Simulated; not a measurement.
# MnAlGe (P4/nmm): equation of state

The task here is to estimate one member of a computed series from the others.

Program: an electronic-structure code. Level of theory: DFT PBE, scalar-relativistic, plane waves, PAW. These are calculated values, not measurements.

Spin polarisation is switched off on purpose; where the compound carries moments, volume, stiffness and gap are then not the real material's.

## The system as given

It takes space group P4/nmm (No. 129, tetragonal). The conventional cell has a = 3.982 Å, b = 3.982 Å, c = 5.608 Å, α = 90.00°, β = 90.00°, γ = 90.00°. Mn (site symmetry -4m2) is surrounded by 4 Ge at 2.47 Å and 4 Al at 2.54 Å and 4 Mn at 2.82 Å. Around Al (site symmetry 4mm) lie 4 Mn at 2.54 Å and 5 Ge at 2.56 to 2.82 Å. Ge (site symmetry 4mm) is surrounded by 4 Mn at 2.47 Å and 5 Al at 2.56 to 2.82 Å.

As a file:

```cif
data_structure
_symmetry_space_group_name_H-M 'P4/nmm:1'
_symmetry_Int_Tables_number 129
_cell_length_a 3.9818
_cell_length_b 3.9818
_cell_length_c 5.6077
_cell_angle_alpha 90.000
_cell_angle_beta 90.000
_cell_angle_gamma 90.000
_cell_volume 88.91
loop_
_atom_site_label
_atom_site_type_symbol
_atom_site_symmetry_multiplicity
_atom_site_Wyckoff_symbol
_atom_site_fract_x
_atom_site_fract_y
_atom_site_fract_z
_atom_site_occupancy
Mn1 Mn 2 a 0.00000 0.00000 0.00000 1
Al1 Al 2 c 0.50000 0.00000 0.71894 1
Ge1 Ge 2 c 0.50000 0.00000 0.26158 1
```

An earlier run at PBE left this cell at 14.818 Å³/atom and 0.00 GPa (10×10×8 mesh).

Volume factors to run: 0.980, 1.020, 0.960, 1.040.

The first run:

The input, input.yaml:

```yaml
crystal:
  lattice:
    - [3.9551131791, 0.0, 0.0]
    - [0.0, 3.9551131791, 0.0]
    - [0.0, 0.0, 5.570054587]
  atoms:
    - { symbol: Mn, position: [0.0, 0.0, 0.0] }
    - { symbol: Mn, position: [0.5, 0.5, 0.0] }
    - { symbol: Al, position: [0.5, 0.0, 0.7189442675] }
    - { symbol: Al, position: [0.0, 0.5, 0.2810557325] }
    - { symbol: Ge, position: [0.5, 0.0, 0.2615783436] }
    - { symbol: Ge, position: [0.0, 0.5, 0.7384216564] }
basis:
  ecutwfc: 420
  ecutrho_ratio: 4
kpoints:
  mp_grid: { grid: [10, 10, 8] }
hamiltonian:
  xc: pbe
scf:
  occupations: { method: gaussian, width: 0.05 }
output:
  forces: true
  stress: true
  eigenvalues: true
relax:
  f_tol: 0.01
  max_steps: 40
  cell: { stress_tol: 0.1, fix: [volume] }
```

On the command line:

```
$ dft run input.yaml --threads 1 --pin off --max-ram 2560MiB --backend cpu --events-out ev --progress --plain --runs-dir out
```

Among the steps run: At 0.980 of the relaxed volume; At 1.020 of the relaxed volume; Scaling the volume by 0.960; Volume × 1.040.

One of the session's tables, all rows but one given; the rest of the session is left out.

It belongs to the step «The fit». 

| volume (Å³/atom) | energy (meV/atom) | pressure (GPa) |
| --- | --- | --- |
| 14.226 | 10.02 | 5.50 |
| 14.522 | ? | ? |
| 14.818 | 0.00 | 0.00 |
| 15.115 | 2.14 | -2.36 |
| 15.411 | 8.46 | -4.49 |

Estimate the missing values for volume (Å³/atom) = 14.522.

Worked estimate for «energy (meV/atom)». A straight line through the neighbours (14.226, 10.02) and (14.818, 0.00) gives 10.02 + (0.00 − 10.02) × (14.522 − 14.226) / (14.818 − 14.226) = 5.01; a parabola fitted to 3 rows on both sides gives 2.63.

As computed: energy (meV/atom): 2.48; pressure (GPa): 2.61. In «energy (meV/atom)» the line misses by +2.53 and the parabola by +0.15.

Cost: 5 of the runs behind this (inputs of 6 atoms) needed 37 to 88 s of wall time each (median 44 s), on one thread of Intel Xeon 6975P-C (Granite Rapids). The hosts were shared, and the program was a development build.
